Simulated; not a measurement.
## Random displacements in AlP

The calculation used an electronic-structure code, DFT r2SCAN, scalar-relativistic, plane waves, PAW. Settings: plane waves to 500 eV, k-mesh 2×2×2 (Γ-centred), Gaussian smearing 0.05 eV. The mesh is coarse. No spin polarisation. Energies are free energies at this smearing, counted from the undisturbed cell; pressure is positive in compression.

The undisturbed cell (as given, not relaxed at this level):

```
CELL_PARAMETERS angstrom
5.45100 0.00000 0.00000
0.00000 -5.45100 0.00000
0.00000 0.00000 -5.45100
ATOMIC_POSITIONS crystal
Al 0.00000 0.50000 0.50000
Al 0.50000 0.00000 0.50000
Al 0.50000 0.50000 0.00000
Al 0.00000 0.00000 0.00000
P 0.75000 0.75000 0.75000
P 0.25000 0.25000 0.75000
P 0.25000 0.75000 0.25000
P 0.75000 0.25000 0.25000
```

The atoms are displaced (Å, in the unstrained cell):

| atom | ux | uy | uz |
| --- | --- | --- | --- |
| Al1 | -0.096 | -0.014 | -0.028 |
| Al2 | 0.171 | -0.061 | -0.016 |
| Al3 | -0.034 | -0.011 | 0.001 |
| Al4 | 0.012 | -0.044 | 0.008 |
| P5 | 0.042 | -0.068 | 0.076 |
| P6 | -0.006 | 0.088 | -0.050 |
| P7 | -0.067 | -0.004 | -0.001 |
| P8 | -0.023 | 0.114 | 0.011 |

Strain (Voigt, engineering shear): (-0.0406, 0.0537, -0.0029, -0.0525, -0.0808, -0.0338).

Task: What are the energy change, the stress and the forces?

Result: ΔE = 192.7 meV/atom; stress (xx, yy, zz, yz, xz, xy; compression positive) (6.46, 0.17, 5.53, 4.18, 10.72, 4.38) GPa; gap on the mesh 1.14 eV.
```tsv
atom	Fx (eV/Å)	Fy	Fz
Al1	1.70	1.72	1.30
Al2	-1.74	1.83	0.01
Al3	0.37	0.49	0.46
Al4	0.92	2.23	0.47
P5	-1.15	-0.42	-2.02
P6	0.06	-2.02	0.51
P7	0.13	-0.55	-0.63
P8	-0.29	-3.29	-0.10
```

Cost: 1 run of about 0.17 core-minutes, on Arm Neoverse V2 (shared hosts).